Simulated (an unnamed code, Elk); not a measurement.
Band gaps in eV at fixed geometries, by all-electron LAPW in the unnamed code (scalar-relativistic unless marked SOC) and, for TB-mBJ, by APW+lo in Elk 11.2.3 with local patches. Gaps are the smallest found on the k mesh and a high-symmetry path, without spin polarisation; semilocal functionals give too small gaps, and those under 0.4 eV may close off the mesh.

Columns without SOC leave out spin–orbit coupling, which matters for heavy atoms.

Geometries are held fixed; prototypes and MP cells needn't be known phases:

CaSe: Fm-3m, a = 5.91 Å, b = 5.91 Å, c = 5.91 Å, α = 90.00°, β = 90.00°, γ = 90.00°; Ca 4a (0.000 0.000 0.000), Se 4b (0.500 0.000 0.000); COD 1010880, reported, may be off; 7×7×7 mesh, smearing 0.01 eV
AgBr: Fm-3m, a = 5.77 Å, b = 5.77 Å, c = 5.77 Å, α = 90.00°, β = 90.00°, γ = 90.00°; Ag 4b (0.500 0.000 0.000), Br 4a (0.000 0.000 0.000); COD 9011682, reported; 7×7×7 mesh, smearing 0.03 eV
NaI: Fm-3m, a = 6.47 Å, b = 6.47 Å, c = 6.47 Å, α = 90.00°, β = 90.00°, γ = 90.00°; Na 4a (0.000 0.000 0.000), I 4b (0.500 0.000 0.000); COD 9008681, reported; 8×8×8 mesh, smearing 0.02 eV
AlN: Fm-3m, a = 3.96 Å, b = 3.96 Å, c = 3.96 Å, α = 90.00°, β = 90.00°, γ = 90.00°; Al 4a (0.000 0.000 0.000), N 4b (0.500 0.000 0.000); COD 1523095, reported; 10×10×10 mesh, smearing 0.02 eV
AgI: Fm-3m, a = 6.17 Å, b = 6.17 Å, c = 6.17 Å, α = 90.00°, β = 90.00°, γ = 90.00°; Ag 4a (0.000 0.000 0.000), I 4b (0.500 0.000 0.000); MP-relaxed cell mp-22919; 9×9×9 mesh, smearing 0.03 eV

```csv
compound,PBE,LDA,PBEsol,r²SCAN,PBE + SOC,TB-mBJ (Elk)
CaSe (Fm-3m),2.03,1.87,1.93,2.49,1.89,–
AgBr (Fm-3m),?,0.38,0.51,1.30,?,–
NaI (Fm-3m),?,–,–,–,–,?
AlN (Fm-3m),5.19,–,–,–,–,6.55
AgI (Fm-3m),0.74,0.52,0.63,1.26,–,2.30
```

**Question.** Fill in "PBE" for the row "NaI (Fm-3m)".

**Answer.** 3.64.

**Question.** What belongs in the row "NaI (Fm-3m)", column "TB-mBJ (Elk)"?

**Answer.** 5.51.

**Question.** What belongs in the row "AgBr (Fm-3m)", column "PBE + SOC"?

**Answer.** 0.59.

**Question.** Give the missing entry: row "AgBr (Fm-3m)", column "PBE".

**Answer.** 0.68.

Run times: 19 timed runs behind this (inputs of 2 atoms; 2 unconverged or failed); wall time on one thread of Arm Neoverse V2 or Intel Xeon 6975P-C (Granite Rapids), where recorded. For example: unnamed code (16 runs), 4.1 to 42 s each. Each time covers all that its run computed. Some hosts were shared with other jobs. The unnamed code was a development build.
